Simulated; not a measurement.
**CuO under changes of volume**

One of the cells (10.163 Å³/atom); the others are scaled copies at fixed shape and fractional positions:

```
Cu O
1.0
     2.34465   -1.71340    0.00000
     2.34465    1.71340    0.00000
    -0.86055    0.00000    5.05944
Cu O
2 2
Direct
  0.00320 0.49680 0.00000
  0.49680 0.00320 0.50000
  0.57140 0.40560 0.25370
  0.40560 0.57140 0.75370
```

```yaml
Program: an electronic-structure code
Functional: PBE
Potentials_or_basis: PseudoDojo standard (PBE files)
Cutoff: 1252 eV
Density_cutoff: 5007 eV
k_mesh: 10 × 10 × 5
Occupations: fermi-dirac, width 0.05 eV
Spin: no spin polarisation
```

```tsv
volume (Å³/atom)	energy over the lowest point (meV/atom)	pressure (GPa)	largest force (eV/Å)
9.553	?	?	?
9.756	29.31	13.9	0.893
9.959	14.57	9.5	0.825
10.163	5.12	5.5	0.762
10.366	0.43	2.0	0.732
10.569	0.00	-1.2	0.722
10.772	3.38	-4.0	0.718
```

Task: What does the run at 9.553 Å³/atom give?

Result: Energy over the lowest point 49.99 meV/atom; pressure 18.8 GPa; largest force 0.965 eV/Å.

Worked out: A Birch-Murnaghan fit of order 3 (a polynomial in V^(-2/3)) to the other rows has its minimum at 10.49 Å³/atom with B0 = V·E''(V) = 162 GPa and B' = 4.6 at fixed shape and positions, which overstates the stiffness. It gives 49.95 meV/atom at 9.553 Å³/atom, against the run's 49.99, and -dE/dV = 18.8 GPa, against 18.8.

Energies are extrapolated to zero smearing.

Caveats: the run has no spin polarisation.

Time and hardware: 7 timed runs behind this (PBE single point; inputs of 4 atoms) took 23 to 33 s of wall time each (median 26 s), on 2 threads of Arm Neoverse V1. Launch command: `dft run input.yaml --threads 2 --pin off --max-ram 5632MiB --backend cpu --events-out ev --progress --plain --runs-dir out`. The hosts were shared with other jobs. The program was a development build.
